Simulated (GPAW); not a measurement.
# YSe (Fm-3m) in GPAW: reference runs

Reference runs on YSe: the cell as given and a disturbed copy.

All numbers are computed with GPAW 26.7.0; they aren't measurements. Logs are shortened: lines on timing, memory, paths and dates and some standing lists are left out, and cuts for length are marked. The log counts tension as positive stress, the text compression.

**1. The structure**

It takes space group Fm-3m (No. 225, cubic). The conventional cell has a = 5.703 Å, b = 5.703 Å, c = 5.703 Å, α = 90.00°, β = 90.00°, γ = 90.00°. Y (site symmetry m-3m) is surrounded by 6 Se at 2.85 Å. Se (site symmetry m-3m) is surrounded by 6 Y at 2.85 Å.

**2. Single point, PBE**

run.py

```python
from ase import Atoms
from ase.dft.bandgap import bandgap
from ase.io import write
from ase.units import Bohr, GPa
from gpaw import GPAW, PW
from gpaw.elf import elf_from_dft_calculation

atoms = Atoms(['Y', 'Se'],
              cell=[[0.0, 2.8515, 2.8515],
                    [2.8515, 0.0, 2.8515],
                    [2.8515, 2.8515, 0.0]],
              scaled_positions=[[0.5, 0.5, 0.5],
                                [0.0, 0.0, 0.0]],
              pbc=True)

calc = GPAW(mode=PW(600),
            xc='PBE',
            kpts={'size': (8, 8, 8), 'gamma': True},
            occupations={'name': 'fermi-dirac', 'width': 0.05},
            nbands=19,
            convergence={'density': 1e-05, 'energy': 1e-05},
            maxiter=150,
            txt='gpaw.txt')
atoms.calc = calc
energy = atoms.get_potential_energy()
forces = atoms.get_forces()
stress = atoms.get_stress()
calc.write('gs.gpw')
write('result.traj', atoms)
print(f'Energy: {energy:.6f} eV')
print('Forces (eV/A):')
print(forces.round(4))
print('Stress (GPa):', (stress / GPa).round(3))
print('Fermi level:', round(calc.get_fermi_level(), 4), 'eV')
print(f'Gap: {bandgap(calc)[0]:.4f} eV, direct: {bandgap(calc, direct=True)[0]:.4f} eV')

# fields on the real-space grid
write('density.cube', atoms, data=calc.get_pseudo_density() * Bohr**3)
write('potential.cube', atoms, data=calc.get_electrostatic_potential())
write('elf.cube', atoms, data=elf_from_dft_calculation(calc).data)
```

Potentials or basis: GPAW PAW data sets (gpaw-data 1.2.1), pw.

Command:

```console
$ OMP_NUM_THREADS=1 python run.py
```

gpaw.txt:

```text
__  _  _
 | _ |_)|_||  |
 |__||  | ||/\| - 26.7.0

Input parameters:
  mode=PW(ecut=600.0),
  convergence={'density': 1e-05, 'energy': 1e-05},
  kpts=MonkhorstPack(size=(8, 8, 8), gamma=True),
  maxiter=150,
  nbands=19,
  occupations=Occupations(name='fermi-dirac', width=0.05),
  xc=XC(name='PBE')

Diagonalizing LCAO Hamiltonian
Converting LCAO to pw mode

                Y

       Se

Atoms  # Å, Bohr magnetons
|   | symbol |        x |        y |        z |    initial magnetic moments |
|---|--------|----------|----------|----------|-----------------------------|
| 0 |      Y | 2.851500 | 2.851500 | 2.851500 | ( 0.0000,  0.0000,  0.0000) |
| 1 |     Se | 0.000000 | 0.000000 | 0.000000 | ( 0.0000,  0.0000,  0.0000) |

Unit cell  # Å
| periodic |        x |        y |        z |  lengths |    angles |
|----------|----------|----------|----------|----------|-----------|
|      yes | 0.000000 | 2.851500 | 2.851500 | 4.032630 | 60.000000 |
|      yes | 2.851500 | 0.000000 | 2.851500 | 4.032630 | 60.000000 |
|      yes | 2.851500 | 2.851500 | 0.000000 | 4.032630 | 60.000000 |

Number of symmetries: 48
Symmetry operations  # r_c * U_cc + t_c -> r_c
|    | kind |            matrix            |
|----|------|------------------------------|
|  0 |  σ   |  1, 0, 0,  1, 0,-1,  1,-1, 0 |
|  1 |  C2  |  1, 0, 0,  1,-1, 0,  1, 0,-1 |
|  2 |  E   |  1, 0, 0,  0, 1, 0,  0, 0, 1 |
|  3 |  σ   |  1, 0, 0,  0, 0, 1,  0, 1, 0 |
|  4 |  C4  |  1, 0,-1,  1, 0, 0,  1,-1, 0 |
|  5 |  S6  |  1, 0,-1,  1,-1, 0,  1, 0, 0 |
|  6 |  σ   |  1, 0,-1,  0, 1,-1,  0, 0,-1 |
|  7 |  C3  |  1, 0,-1,  0, 0,-1,  0, 1,-1 |
|  8 |  S6  |  1,-1, 0,  1, 0, 0,  1, 0,-1 |
|  9 |  C4  |  1,-1, 0,  1, 0,-1,  1, 0, 0 |
| 10 |  C3  |  1,-1, 0,  0,-1, 1,  0,-1, 0 |
| 11 |  σ   |  1,-1, 0,  0,-1, 0,  0,-1, 1 |
| 12 |  σ   |  0, 1, 0,  1, 0, 0,  0, 0, 1 |
| 13 |  C4  |  0, 1, 0,  0, 1,-1, -1, 1, 0 |
| 14 |  C3  |  0, 1, 0,  0, 0, 1,  1, 0, 0 |
| 15 |  S6  |  0, 1, 0, -1, 1, 0,  0, 1,-1 |
| 16 |  C2  |  0, 1,-1,  1, 0,-1,  0, 0,-1 |
| 17 |  σ   |  0, 1,-1,  0, 1, 0, -1, 1, 0 |
| 18 |  S4  |  0, 1,-1,  0, 0,-1,  1, 0,-1 |
| 19 |  C4  |  0, 1,-1, -1, 1, 0,  0, 1, 0 |
| 20 |  C3  |  0, 0, 1,  1, 0, 0,  0, 1, 0 |
| 21 |  σ   |  0, 0, 1,  0, 1, 0,  1, 0, 0 |
| 22 |  S6  |  0, 0, 1,  0,-1, 1, -1, 0, 1 |
| 23 |  C4  |  0, 0, 1, -1, 0, 1,  0,-1, 1 |
| 24 |  S4  |  0, 0,-1,  1, 0,-1,  0, 1,-1 |
| 25 |  C3  |  0, 0,-1,  0, 1,-1,  1, 0,-1 |
| 26 |  C2  |  0, 0,-1,  0,-1, 0, -1, 0, 0 |
| 27 |  S6  |  0, 0,-1, -1, 0, 0,  0,-1, 0 |
| 28 |  S4  |  0,-1, 1,  1,-1, 0,  0,-1, 0 |
| 29 |  C4  |  0,-1, 1,  0, 0, 1, -1, 0, 1 |
| 30 |  C2  |  0,-1, 1,  0,-1, 0,  1,-1, 0 |
| 31 |  σ   |  0,-1, 1, -1, 0, 1,  0, 0, 1 |
| 32 |  C3  |  0,-1, 0,  1,-1, 0,  0,-1, 1 |
| 33 |  S6  |  0,-1, 0,  0, 0,-1, -1, 0, 0 |
| 34 |  S4  |  0,-1, 0,  0,-1, 1,  1,-1, 0 |
| 35 |  C2  |  0,-1, 0, -1, 0, 0,  0, 0,-1 |
| 36 |  C2  | -1, 1, 0,  0, 1, 0,  0, 1,-1 |
| 37 |  S6  | -1, 1, 0,  0, 1,-1,  0, 1, 0 |
| 38 |  S4  | -1, 1, 0, -1, 0, 1, -1, 0, 0 |
| 39 |  C3  | -1, 1, 0, -1, 0, 0, -1, 0, 1 |
| 40 |  S6  | -1, 0, 1,  0, 0, 1,  0,-1, 1 |
| 41 |  C2  | -1, 0, 1,  0,-1, 1,  0, 0, 1 |
| 42 |  C3  | -1, 0, 1, -1, 1, 0, -1, 0, 0 |
| 43 |  S4  | -1, 0, 1, -1, 0, 0, -1, 1, 0 |
| 44 |  C2  | -1, 0, 0,  0, 0,-1,  0,-1, 0 |
| 45 |  i   | -1, 0, 0,  0,-1, 0,  0, 0,-1 |
| 46 |  σ   | -1, 0, 0, -1, 1, 0, -1, 0, 1 |
| 47 |  C2  | -1, 0, 0, -1, 0, 1, -1, 1, 0 |

BZ-sampling:
  Number of BZ points: 512
  Number of IBZ points: 29

  Monkhorst-Pack size: [8, 8, 8]
  Monkhorst-Pack shift: [0.0625, 0.0625, 0.0625]

K-points  # in reciprocal-cell coordinates
|     |                                coordinates |     weight |
|-----|--------------------------------------------|------------|
|   0 | (  0.00000000,   0.00000000,   0.00000000) | 0.00195312 |
|   1 | (  0.12500000,   0.12500000,   0.00000000) | 0.01171875 |
|   2 | (  0.12500000,   0.12500000,   0.12500000) | 0.01562500 |
|   3 | (  0.25000000,   0.12500000,   0.12500000) | 0.02343750 |
|   4 | (  0.25000000,   0.25000000,   0.00000000) | 0.01171875 |
|   5 | (  0.25000000,   0.25000000,   0.12500000) | 0.04687500 |
|   6 | (  0.25000000,   0.25000000,   0.25000000) | 0.01562500 |
|   7 | (  0.37500000,   0.25000000,  -0.37500000) | 0.04687500 |
|   8 | (  0.37500000,   0.25000000,   0.12500000) | 0.04687500 |
|   9 | (  0.37500000,   0.25000000,   0.25000000) | 0.04687500 |
| ... |                                            |            |
|  28 | (  0.50000000,   0.50000000,   0.50000000) | 0.00781250 |

Plane wave coefficients: 1572
Cutoff: 600.0 eV

Spin-components: 1 (collinear spins)
Bands:           19
Projectors:      11
Spin-degeneracy: 2
Datatype:        complex128

Density:
  Valence electrons: 17.0
  Components: 1
  Grid points: [24 24 24]
  Charge: 0.0  # |e|

Potential:
  Grid points: [24 24 24]

species:
  Y:
    name:    Yttrium
    Z:       39.0
    valence: 11
    core:    28
    charge:  0.0  # [|e|]
    compensation charges:
      type: gauss
      rc: 0.40  # [Å]
      lmax: 2
    cutoffs:
      filter: 2.39  # [Å]
      core: 1.70  # [Å]
    projectors
    | kind |    occ | energy [eV] | rcut [Å] |
    |------|--------|-------------|----------|
    |   4s |  2.000 |     -47.973 |    1.328 |
    |   5s |  2.000 |      -4.101 |    1.328 |
    |   4p |  6.000 |     -27.921 |    1.318 |
    |   5p |  0.000 |      -1.441 |    1.318 |
    |   4d |  1.000 |      -2.517 |    1.286 |
    |    d |        |      24.695 |    1.286 |

    Using partial waves for Y as LCAO basis

  Se:
    name:    Selenium
    Z:       34.0
    valence: 6
    core:    28
    charge:  0.0  # [|e|]
    compensation charges:
      type: gauss
      rc: 0.27  # [Å]
      lmax: 2
    cutoffs:
      filter: 1.77  # [Å]
      core: 2.67  # [Å]
    projectors
    | kind |    occ | energy [eV] | rcut [Å] |
    |------|--------|-------------|----------|
    |   4s |  2.000 |     -17.277 |    0.847 |
    |   4p |  4.000 |      -6.512 |    1.005 |
    |    s |        |       9.935 |    0.847 |
    |    p |        |      20.699 |    1.005 |
    |    d |        |       0.000 |    0.847 |

    Using partial waves for Se as LCAO basis

Reference energy: -158194.916063  # eV

eigensolver:
  PPCG
  Converge bands: occupied
  niter=2

density mixing:
  MSR1-Mixer
  Pratt-step length: 0.05
  Maximum mixing coefficient: 0.75
  Old densities: 10
  SVD Regularization: 0.005
  Good broyden scale: 1.0
  Trust region scale: 1.0
  Backstep threshold: 4.0
  History deletion threshold: 6.0
  Fourier metric: weight=20.0, sigma=0.015

occupation numbers:
  Fermi-Dirac:
    width: 0.0500  # eV

poisson solver:
  ecut: 4800.0  # eV

xc functional:
  name: PBE with 2 nearest neighbor stencil

convergence criteria:
- Maximum integral of absolute [dens]ity change: 1e-05 electrons / valence electron
- Maximum [total energy] change in last 3 cyles: 1e-05 eV / valence electron
- Maximum integral of absolute [eigenst]ate change: 4e-08 eV^2 / valence electron
maximum number of iterations: 150

SCF iterations
|iter     | |      energy | eigst |  dens |
|---------|-|-------------|-------|-------|
|iter:   1| |  -11.805693 | -0.20 |       |
|iter:   2| |  -11.791520 | -2.44 | -1.35 |
|iter:   3| |  -11.741932 | -2.39 | -1.38 |
|iter:   4| |  -11.745037 | -3.94 | -1.92 |
|iter:   5| |  -11.745738 | -4.25 | -2.30 |
|iter:   6| |  -11.745746 | -6.43 | -3.48 |
|iter:   7| |  -11.745748c| -7.43c| -3.89 |
|iter:   8| |  -11.745748c| -7.85c| -4.81 |
|iter:   9| |  -11.745748c| -8.52c| -5.61c|

Converged in 9 steps
Energy contributions relative to reference atoms: (reference = -158194.916063)

Energy contributions:
  Kinetic:          14.647713
  Coulomb:         -13.029434
  Zero:             -0.227925
  External:          0.000000
  Xc:              -13.130314
  Entropy:          -0.011577
  Spinorbit:         0.000000
  ----------------------------
  Free energy:     -11.751536
  Extrapolated:    -11.745748

dipole moment: (-20.968729, -20.968729, -20.968729)  # |e|*Ang

Fermi level: 9.598
Eigenvalues  # (at kpt = [0.000, 0.000, 0.000])
| band index |      eig [eV] | occ [0-2] |
|------------|---------------|-----------|
|          0 |       -34.028 |     2.000 |
|        ... |               |           |
|          3 |       -14.015 |     2.000 |
|          4 |        -5.621 |     2.000 |
|          5 |         6.567 |     2.000 |
|          6 |         6.567 |     2.000 |
|          7 |         6.567 |     2.000 |
|          8 |         9.385 |     1.972 |
|          9 |         9.385 |     1.972 |
|         10 |         9.385 |     1.972 |
|         11 |        10.176 |     0.000 |
|         12 |        10.176 |     0.000 |
|         13 |        10.460 |     0.000 |
|         14 |        15.808 |     0.000 |
|         15 |        21.721 |     0.000 |
|         16 |        21.721 |     0.000 |
|         17 |        21.721 |     0.000 |
|         18 |        23.403 |     0.000 |

No gap
No difference between direct/indirect transitions

Forces  # eV/Ang
|       x |        y |        z |
|---------|----------|----------|
| 0.00000 | -0.00000 | -0.00000 |  # Y    0
| 0.00000 |  0.00000 |  0.00000 |  # Se   1

Stress tensor  # eV/Ang^3
|         x |         y |         z |
|-----------|-----------|-----------|
| -0.017340 |  0.000000 |  0.000000 |
|  0.000000 | -0.017340 |  0.000000 |
|  0.000000 |  0.000000 | -0.017340 |

# Writing to gs.gpw (mode='')
```

Run time: 18 s. Hardware: 1 thread of Arm Neoverse V1, shared host; peak memory 0.16 GiB.

What came out:

```yaml
Free_energy: -11.7515 eV
Pressure: 2.8 GPa
Band_gap_on_the_k_mesh: none (metal or under the smearing width)
```

**3. Single point, PBE (atoms moved at random, drawn with an rms of 0.05 Å)**

run.py

```python
from ase.dft.bandgap import bandgap
from ase.io import read, write
from ase.units import GPa
from gpaw import GPAW, PW

atoms = read('YSe.xyz')

calc = GPAW(mode=PW(600),
            xc='PBE',
            kpts={'size': (8, 8, 8), 'gamma': True},
            occupations={'name': 'fermi-dirac', 'width': 0.05},
            nbands=19,
            convergence={'density': 1e-05, 'energy': 1e-05},
            maxiter=150,
            txt='gpaw.txt')
atoms.calc = calc
energy = atoms.get_potential_energy()
forces = atoms.get_forces()
stress = atoms.get_stress()
calc.write('gs.gpw')
write('result.traj', atoms)
print(f'Energy: {energy:.6f} eV')
print('Forces (eV/A):')
print(forces.round(4))
print('Stress (GPa):', (stress / GPa).round(3))
print('Fermi level:', round(calc.get_fermi_level(), 4), 'eV')
print(f'Gap: {bandgap(calc)[0]:.4f} eV, direct: {bandgap(calc, direct=True)[0]:.4f} eV')
```

YSe.xyz

```xyz
2
Lattice="0.0000000000 2.8515000000 2.8515000000 2.8515000000 0.0000000000 2.8515000000 2.8515000000 2.8515000000 0.0000000000" Properties=species:S:1:pos:R:3 pbc="T T T"
Y      2.8638926190      2.8707447735      2.8731229245
Se     0.0628698720      0.0014742255      0.0346200615
```

Potentials or basis: GPAW PAW data sets (gpaw-data 1.2.1), pw.

Command:

```console
$ OMP_NUM_THREADS=1 python run.py
```

Wall time 2.3 min (1 thread of Arm Neoverse V1, shared host); peak memory 0.35 GiB.

Results (log left out):

* Free energy: -11.7410 eV
* Pressure: 2.9 GPa
* Largest force: 0.384 eV/Å
* Band gap on the k mesh: none (metal or under the smearing width)

Forces in eV/Å, atoms in the order of the input:
```
Y    0.352 -0.123  0.090
Se  -0.352  0.123 -0.090
```

Stress tensor (GPa, compression positive):
```
 3.08  0.02 -0.02
 0.02  2.80  0.01
-0.02  0.01  2.79
```

Levels at points of the mesh, in eV from the Fermi level:
```
           k point  band 7  band 8  band 9  band 10  band 11  band 12
(0.00, 0.00, 0.00)   -3.04   -3.04   -0.21    -0.20    -0.19     0.59
(0.00, 0.00, 0.50)   -4.91   -4.91    1.73     2.34     2.34     2.42
(0.00, 0.50, 0.00)   -4.92   -4.92    1.74     2.34     2.34     2.44
(0.00, 0.50, 0.50)   -3.91   -3.90   -2.17     1.70     2.61     3.23
(0.50, 0.00, 0.00)   -4.92   -4.91    1.73     2.34     2.34     2.43
(0.50, 0.00, 0.50)   -3.92   -3.90   -2.15     1.70     2.61     3.23
(0.50, 0.50, 0.00)   -3.92   -3.90   -2.15     1.70     2.61     3.23
(0.50, 0.50, 0.50)   -4.91   -4.91    1.73     2.34     2.34     2.43
```
